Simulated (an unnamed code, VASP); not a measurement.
Given: the input of a run of VASP 6.6.1 on CaF3.

Contents of INCAR:

```
SYSTEM = CaF3
PREC     = Accurate       ! precision mode
ENCUT    = 520            ! plane-wave cutoff, eV
EDIFF    = 1E-7           ! SCF threshold, eV
ISMEAR   = -1             ! smearing method
SIGMA    = 0.05           ! smearing width, eV
LREAL    = .False.        ! projectors in reciprocal space
LASPH    = .True.         ! aspherical terms in the spheres
NELM     = 80             ! most SCF steps
ALGO     = Normal         ! electronic algorithm
ISIF     = 2              ! what is computed and relaxed
LWAVE    = .False.        ! write WAVECAR
LCHARG   = .True.         ! write CHGCAR
GGA      = PS             ! functional
LELF     = .True.         ! ELF
LVHAR    = .True.       
NBANDS   = 24             ! bands
```

The input KPOINTS:

```
regular mesh
0
Gamma
  10 10 10
  0 0 0
```

The input POSCAR:

```
CaF3
1.0
   -1.9244020637      1.9244020637      3.2650915870
    1.9244020637     -1.9244020637      3.2650915870
    1.9244020637      1.9244020637     -3.2650915870
Ca F
1 3
Direct
    0.0000000000      0.0000000000      0.0000000000
    0.5000000000      0.5000000000      0.0000000000
    0.2500000000      0.7500000000      0.5000000000
    0.7500000000      0.2500000000      0.5000000000
```

Potentials or basis: VASP PAW PBE potentials, release 64 (Ca_sv, F).

Launch:

```sh
$ cat potpaw_PBE.64/Ca_sv/POTCAR potpaw_PBE.64/F/POTCAR > POTCAR
$ mpirun -np 1 vasp_std > vasp.out
```

Problem. Translate it to the unnamed code. Potentials there: all-electron LAPW, scalar-relativistic.

Solution. As run (the cutoff follows the program's own potentials):

The input input.yaml:

```yaml
crystal:
  lattice:
    - [-1.9244020637, 1.9244020637, 3.265091587]
    - [1.9244020637, -1.9244020637, 3.265091587]
    - [1.9244020637, 1.9244020637, -3.265091587]
  atoms:
    - { symbol: Ca, position: [0.0, 0.0, 0.0] }
    - { symbol: F, position: [0.5, 0.5, 0.0] }
    - { symbol: F, position: [0.25, 0.75, 0.5] }
    - { symbol: F, position: [0.75, 0.25, 0.5] }
kpoints:
  mp_grid: { grid: [10, 10, 10] }
scf:
  occupations: { method: fermi_dirac, width: 0.05 }
hamiltonian:
  xc: pbesol
  pseudopotentials: { kind: all_electron, lapw: { basis_error: 0.001 } }
output:
  forces: true
  stress: true
  eigenvalues: true
```

Potentials or basis: all-electron LAPW, scalar-relativistic.

Launch:

```bash
$ dft run input.yaml --threads 2 --pin off --max-ram 8192MiB --backend cpu --events-out ev --progress --plain --runs-dir out
```

Both were run:

|  | VASP | unnamed code | unnamed code less VASP |
| --- | --- | --- | --- |
| gap on the k mesh at the Fermi level (eV) | none | none | - |
| pressure (GPa) | -6.1 | -6.0 | +0.12 |
| largest component of the traceless stress (GPa) | 0.89 | 0.90 | +0.009 |

A gap of «none» marks a metal or a gap that the smearing closes. The unnamed code ran all-electron here, so the differences hold the error of VASP's frozen core and of both bases.

Caveats: an odd number of electrons without spin polarisation forces a metal; a magnetic or distorted state may lie lower; the PAW data sets were made with another functional, which shifts forces and pressure a little (VASP).

Time and hardware:

- unnamed code: 23 s of wall time on 2 threads of an Arm Neoverse V1, started by `dft run input.yaml --threads 2 --pin off --max-ram 8192MiB --backend cpu --events-out ev --progress --plain --runs-dir out`.

Each time is that of a single run on a shared host, so it is rough. A time includes anything else that the run computed. The unnamed code was a development build. These times show the scale of the cost.
